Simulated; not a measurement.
# Step by step: SbAs, 30 steps of 3.0 fs from 800 K

All numbers below come from DFT, r2SCAN, all-electron LAPW, scalar-relativistic.

Command: `dft run input.yaml --threads 2 --pin off --max-ram 4096MiB --backend cpu --events-out ev --progress --plain --runs-dir out` The run took 18 min on 2 threads of Intel(R) Xeon(R) 6975P-C (Granite Rapids) (shared host), peak memory 1.1 GiB.

```yaml
crystal:
  lattice:
    - [4.0255, 2.3241235086, 7.2246666666]
    - [-2.01275, 1.1620617543, 3.6123333333]
    - [0.0, -2.3241235086, 3.6123333333]
  atoms:
    - { symbol: Sb, position: [0.25, 0.5, 0.5] }
    - { symbol: Sb, position: [0.75, 0.5, 0.5] }
    - { symbol: As, position: [0.0, 0.0, 0.0] }
    - { symbol: As, position: [0.5, 0.0, 0.0] }
kpoints:
  mp_grid: { grid: [3, 6, 6] }
scf:
  occupations: { method: fermi_dirac, width: 0.08 }
hamiltonian:
  xc: r2scan
  pseudopotentials: { kind: all_electron, lapw: { basis_error: 0.001 } }
output:
  forces: true
  stress: true
md:
  timestep: 3.0
  n_steps: 30
  ensemble: nve
  temperature: 800
  initial_velocities: maxwell_boltzmann
  seed: 124383
```

No spin–orbit coupling, which matters for the heavy atoms here.

The cell comes from COD entry 9001315, which wasn't checked; take it as a given geometry.

Each frame lists Cartesian positions (Å) and forces (eV/Å). Free energies count from the first step, -475853.5131 eV.

Step 0 (t = 0.0 fs): E = 0.0 meV, T = 800 K, conserved energy 0.0 meV

```
Sb    0.0000    0.0000    5.4185     0.000   0.000   0.000
Sb    2.0128    1.1621    9.0308     0.000   0.000   0.000
As    0.0000    0.0000    0.0000     0.000   0.000   0.000
As    2.0128    1.1621    3.6123     0.000   0.000   0.000
```

Step 1 (t = 3.0 fs): E = -0.3 meV, T = 801 K, conserved energy 0.0 meV

```
Sb   -0.0030   -0.0014    5.4241     0.079  -0.058  -0.035
Sb    2.0236    1.1546    9.0241     0.005  -0.039   0.012
As   -0.0128    0.0066    0.0044    -0.002   0.057  -0.005
As    2.0128    1.1698    3.6098    -0.082   0.040   0.029
```

Step 2 (t = 6.0 fs): E = -1.1 meV, T = 803 K, conserved energy 0.0 meV

```
Sb   -0.0060   -0.0028    5.4296     0.157  -0.116  -0.070
Sb    2.0345    1.1470    9.0174     0.006  -0.079   0.024
As   -0.0256    0.0133    0.0088     0.000   0.115  -0.010
As    2.0127    1.1777    3.6073    -0.163   0.080   0.056
```

Step 3 (t = 9.0 fs): E = -2.4 meV, T = 806 K, conserved energy 0.0 meV

```
Sb   -0.0089   -0.0043    5.4351     0.233  -0.172  -0.104
Sb    2.0454    1.1394    9.0107     0.004  -0.118   0.037
As   -0.0384    0.0201    0.0131     0.004   0.174  -0.014
As    2.0125    1.1856    3.6049    -0.241   0.117   0.081
```

Step 4 (t = 12.0 fs): E = -4.4 meV, T = 811 K, conserved energy 0.0 meV

```
Sb   -0.0116   -0.0059    5.4405     0.305  -0.227  -0.136
Sb    2.0563    1.1318    9.0041    -0.002  -0.156   0.050
As   -0.0511    0.0272    0.0175     0.013   0.232  -0.017
As    2.0119    1.1937    3.6026    -0.316   0.151   0.104
```

Step 5 (t = 15.0 fs): E = -7.2 meV, T = 818 K, conserved energy 0.0 meV

```
Sb   -0.0141   -0.0076    5.4458     0.374  -0.280  -0.168
Sb    2.0672    1.1240    8.9975    -0.013  -0.192   0.064
As   -0.0639    0.0345    0.0218     0.026   0.289  -0.020
As    2.0110    1.2019    3.6004    -0.387   0.183   0.124
```

Step 6 (t = 18.0 fs): E = -10.6 meV, T = 828 K, conserved energy 0.0 meV

```
Sb   -0.0163   -0.0096    5.4510     0.439  -0.329  -0.198
Sb    2.0781    1.1161    8.9909    -0.030  -0.226   0.078
As   -0.0767    0.0421    0.0261     0.044   0.345  -0.022
As    2.0097    1.2103    3.5983    -0.453   0.211   0.141
```

Step 7 (t = 21.0 fs): E = -15.1 meV, T = 839 K, conserved energy 0.0 meV

```
Sb   -0.0182   -0.0118    5.4561     0.498  -0.374  -0.227
Sb    2.0890    1.1080    8.9844    -0.053  -0.255   0.093
As   -0.0893    0.0501    0.0304     0.067   0.396  -0.023
As    2.0078    1.2190    3.5964    -0.512   0.233   0.156
```

Step 8 (t = 24.0 fs): E = -20.6 meV, T = 853 K, conserved energy 0.0 meV

```
Sb   -0.0198   -0.0143    5.4610     0.549  -0.413  -0.254
Sb    2.0998    1.0997    8.9779    -0.083  -0.279   0.108
As   -0.1020    0.0586    0.0347     0.096   0.443  -0.022
As    2.0053    1.2280    3.5947    -0.563   0.249   0.168
```

Step 9 (t = 27.0 fs): E = -27.0 meV, T = 870 K, conserved energy 0.0 meV

```
Sb   -0.0209   -0.0171    5.4657     0.593  -0.443  -0.280
Sb    2.1106    1.0913    8.9715    -0.120  -0.294   0.124
As   -0.1145    0.0676    0.0389     0.132   0.482  -0.021
As    2.0022    1.2372    3.5932    -0.605   0.255   0.177
```

Step 10 (t = 30.0 fs): E = -34.2 meV, T = 888 K, conserved energy -0.1 meV

```
Sb   -0.0216   -0.0202    5.4702     0.627  -0.462  -0.304
Sb    2.1213    1.0826    8.9652    -0.165  -0.298   0.140
As   -0.1268    0.0772    0.0431     0.175   0.510  -0.018
As    1.9984    1.2468    3.5918    -0.637   0.250   0.183
```

Step 11 (t = 33.0 fs): E = -41.9 meV, T = 908 K, conserved energy -0.1 meV

```
Sb   -0.0219   -0.0236    5.4745     0.651  -0.468  -0.326
Sb    2.1318    1.0737    8.9591    -0.219  -0.289   0.157
As   -0.1389    0.0873    0.0473     0.225   0.525  -0.016
As    1.9938    1.2566    3.5907    -0.657   0.231   0.185
```

Step 12 (t = 36.0 fs): E = -49.5 meV, T = 927 K, conserved energy -0.2 meV

```
Sb   -0.0218   -0.0273    5.4785     0.663  -0.458  -0.345
Sb    2.1423    1.0646    8.9530    -0.280  -0.263   0.175
As   -0.1508    0.0981    0.0515     0.282   0.526  -0.013
As    1.9885    1.2667    3.5898    -0.665   0.196   0.182
```

Step 13 (t = 39.0 fs): E = -56.3 meV, T = 945 K, conserved energy -0.2 meV

```
Sb   -0.0211   -0.0314    5.4823     0.662  -0.432  -0.359
Sb    2.1525    1.0554    8.9470    -0.348  -0.221   0.196
As   -0.1624    0.1094    0.0556     0.345   0.510  -0.010
As    1.9824    1.2771    3.5892    -0.659   0.144   0.173
```

Step 14 (t = 42.0 fs): E = -61.5 meV, T = 958 K, conserved energy -0.3 meV

```
Sb   -0.0200   -0.0358    5.4859     0.649  -0.391  -0.371
Sb    2.1624    1.0459    8.9412    -0.422  -0.163   0.219
As   -0.1735    0.1214    0.0598     0.413   0.479  -0.008
As    1.9755    1.2875    3.5887    -0.640   0.076   0.160
```

Step 15 (t = 45.0 fs): E = -64.5 meV, T = 966 K, conserved energy -0.4 meV

```
Sb   -0.0184   -0.0404    5.4892     0.624  -0.335  -0.378
Sb    2.1721    1.0364    8.9356    -0.499  -0.091   0.244
As   -0.1842    0.1339    0.0639     0.483   0.433  -0.007
As    1.9679    1.2981    3.5884    -0.609  -0.007   0.141
```

Step 16 (t = 48.0 fs): E = -64.4 meV, T = 965 K, conserved energy -0.4 meV

```
Sb   -0.0164   -0.0453    5.4922     0.587  -0.267  -0.382
Sb    2.1814    1.0268    8.9301    -0.577  -0.005   0.271
As   -0.1943    0.1469    0.0680     0.554   0.373  -0.007
As    1.9596    1.3087    3.5882    -0.564  -0.102   0.119
```

Step 17 (t = 51.0 fs): E = -60.6 meV, T = 955 K, conserved energy -0.5 meV

```
Sb   -0.0139   -0.0504    5.4950     0.539  -0.186  -0.384
Sb    2.1903    1.0171    8.9248    -0.654   0.093   0.299
As   -0.2038    0.1604    0.0721     0.624   0.301  -0.009
As    1.9506    1.3192    3.5883    -0.508  -0.208   0.093
```

Step 18 (t = 54.0 fs): E = -52.6 meV, T = 935 K, conserved energy -0.5 meV

```
Sb   -0.0111   -0.0557    5.4975     0.480  -0.095  -0.382
Sb    2.1987    1.0076    8.9197    -0.730   0.200   0.328
As   -0.2126    0.1742    0.0762     0.691   0.217  -0.012
As    1.9411    1.3294    3.5884    -0.441  -0.322   0.065
```

Step 19 (t = 57.0 fs): E = -40.2 meV, T = 903 K, conserved energy -0.5 meV

```
Sb   -0.0079   -0.0609    5.4997     0.412   0.004  -0.378
Sb    2.2066    0.9982    8.9149    -0.801   0.315   0.358
As   -0.2205    0.1882    0.0803     0.754   0.123  -0.016
As    1.9310    1.3392    3.5886    -0.365  -0.443   0.037
```

Step 20 (t = 60.0 fs): E = -23.3 meV, T = 859 K, conserved energy -0.5 meV

```
Sb   -0.0045   -0.0662    5.5016     0.336   0.111  -0.373
Sb    2.2140    0.9890    8.9103    -0.866   0.435   0.387
As   -0.2276    0.2024    0.0844     0.810   0.019  -0.023
As    1.9205    1.3485    3.5888    -0.280  -0.566   0.009
```

Step 21 (t = 63.0 fs): E = -2.1 meV, T = 805 K, conserved energy -0.5 meV

```
Sb   -0.0007   -0.0714    5.5033     0.254   0.223  -0.366
Sb    2.2207    0.9801    8.9060    -0.924   0.557   0.416
As   -0.2337    0.2166    0.0884     0.858  -0.091  -0.033
As    1.9097    1.3572    3.5890    -0.188  -0.690  -0.017
```

Step 22 (t = 66.0 fs): E = +22.8 meV, T = 740 K, conserved energy -0.4 meV

```
Sb    0.0031   -0.0765    5.5047     0.167   0.339  -0.358
Sb    2.2268    0.9717    8.9020    -0.973   0.679   0.443
As   -0.2389    0.2307    0.0925     0.897  -0.207  -0.046
As    1.8987    1.3651    3.5893    -0.091  -0.810  -0.038
```

Step 23 (t = 69.0 fs): E = +50.7 meV, T = 668 K, conserved energy -0.4 meV

```
Sb    0.0072   -0.0813    5.5058     0.078   0.456  -0.350
Sb    2.2321    0.9637    8.8983    -1.014   0.796   0.468
As   -0.2430    0.2446    0.0964     0.927  -0.327  -0.063
As    1.8876    1.3720    3.5894     0.009  -0.925  -0.054
```

Step 24 (t = 72.0 fs): E = +80.7 meV, T = 591 K, conserved energy -0.3 meV

```
Sb    0.0112   -0.0858    5.5067    -0.011   0.572  -0.342
Sb    2.2368    0.9562    8.8949    -1.045   0.907   0.490
As   -0.2460    0.2581    0.1003     0.945  -0.447  -0.084
As    1.8765    1.3779    3.5896     0.110  -1.031  -0.064
```

Step 25 (t = 75.0 fs): E = +111.4 meV, T = 512 K, conserved energy -0.2 meV

```
Sb    0.0153   -0.0899    5.5074    -0.098   0.684  -0.334
Sb    2.2407    0.9495    8.8919    -1.067   1.008   0.509
As   -0.2479    0.2711    0.1041     0.953  -0.567  -0.109
As    1.8655    1.3826    3.5896     0.212  -1.125  -0.067
```

Step 26 (t = 78.0 fs): E = +141.5 meV, T = 435 K, conserved energy -0.1 meV

```
Sb    0.0193   -0.0934    5.5078    -0.181   0.792  -0.325
Sb    2.2438    0.9434    8.8892    -1.081   1.097   0.524
As   -0.2488    0.2834    0.1077     0.950  -0.684  -0.138
As    1.8547    1.3859    3.5896     0.312  -1.205  -0.061
```

Step 27 (t = 81.0 fs): E = +169.7 meV, T = 362 K, conserved energy 0.0 meV

```
Sb    0.0231   -0.0965    5.5080    -0.260   0.892  -0.317
Sb    2.2462    0.9381    8.8870    -1.086   1.173   0.534
As   -0.2485    0.2949    0.1112     0.937  -0.796  -0.170
As    1.8443    1.3879    3.5895     0.408  -1.269  -0.047
```

Step 28 (t = 84.0 fs): E = +194.5 meV, T = 299 K, conserved energy 0.0 meV

```
Sb    0.0268   -0.0989    5.5080    -0.330   0.981  -0.309
Sb    2.2478    0.9337    8.8851    -1.083   1.233   0.540
As   -0.2471    0.3055    0.1145     0.913  -0.900  -0.205
As    1.8344    1.3884    3.5893     0.500  -1.314  -0.026
```

Step 29 (t = 87.0 fs): E = +214.9 meV, T = 246 K, conserved energy +0.1 meV

```
Sb    0.0302   -0.1005    5.5077    -0.393   1.059  -0.301
Sb    2.2486    0.9301    8.8835    -1.073   1.277   0.540
As   -0.2447    0.3150    0.1176     0.881  -0.996  -0.241
As    1.8251    1.3874    3.5891     0.585  -1.340   0.003
```

Step 30 (t = 90.0 fs): E = +229.6 meV, T = 208 K, conserved energy +0.2 meV

```
Sb    0.0334   -0.1015    5.5073    -0.445   1.123  -0.294
Sb    2.2487    0.9275    8.8824    -1.057   1.303   0.536
As   -0.2413    0.3234    0.1204     0.839  -1.081  -0.278
As    1.8164    1.3848    3.5889     0.663  -1.345   0.037
```

What is the mean temperature over the last 16 frames?

653 K; so short a run of so small a cell isn't equilibrated.
